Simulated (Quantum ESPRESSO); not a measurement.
TlCl in Quantum ESPRESSO: the effect of functional

The system is TlCl.

```
Tl Cl
1.0
     3.83400    0.00000    0.00000
     0.00000    3.83400    0.00000
     0.00000    0.00000    3.83400
Tl Cl
1 1
Direct
  0.00000 0.00000 0.00000
  0.50000 0.50000 0.50000
```

Alike in all runs:

- Program: Quantum ESPRESSO 7.5
- Task: dielectric tensor
- Cutoff: 844 eV
- Density cutoff: 3374 eV
- k mesh: 6 × 6 × 6, shifted
- Occupations: fermi-dirac, width 0.05 eV
- Spin: no spin polarisation

**Question.** One run gave: pressure -0.3 GPa; dielectric constant 5.36 mean. Which functional did it use?
A. LDA
B. PBEsol
C. WC
D. AM05
E. BLYP

**Answer.** D.

| functional | potentials or basis | pressure (GPa) | dielectric constant (mean) |
| --- | --- | --- | --- |
| LDA | PseudoDojo 0.4.1 SR LDA standard | -3.2 | 5.55 |
| PBEsol | PseudoDojo 0.4.1 SR PBEsol standard | -1.4 | 5.47 |
| WC | PseudoDojo 0.4.1 SR PBE standard | -1.5 | 5.49 |
| BLYP | PseudoDojo 0.4.1 SR PBE standard | 3.7 | 5.11 |
| AM05 | PseudoDojo 0.4.1 SR PBE standard | -0.3 | 5.36 |

Caveats: the potentials were made for another functional, which shifts forces and pressure (some runs); the cell is more than 3 GPa from zero pressure, which shifts response properties (some runs).

Runs at the PBE level aren't shown here.

Cost: 5 timed runs behind this (inputs of 2 atoms) needed 2.3 to 2.6 min of wall time each (median 2.3 min), on one thread of Intel Xeon at 2.5 GHz (Skylake/Cascade Lake). The hosts were shared with other jobs, which can slow a run.
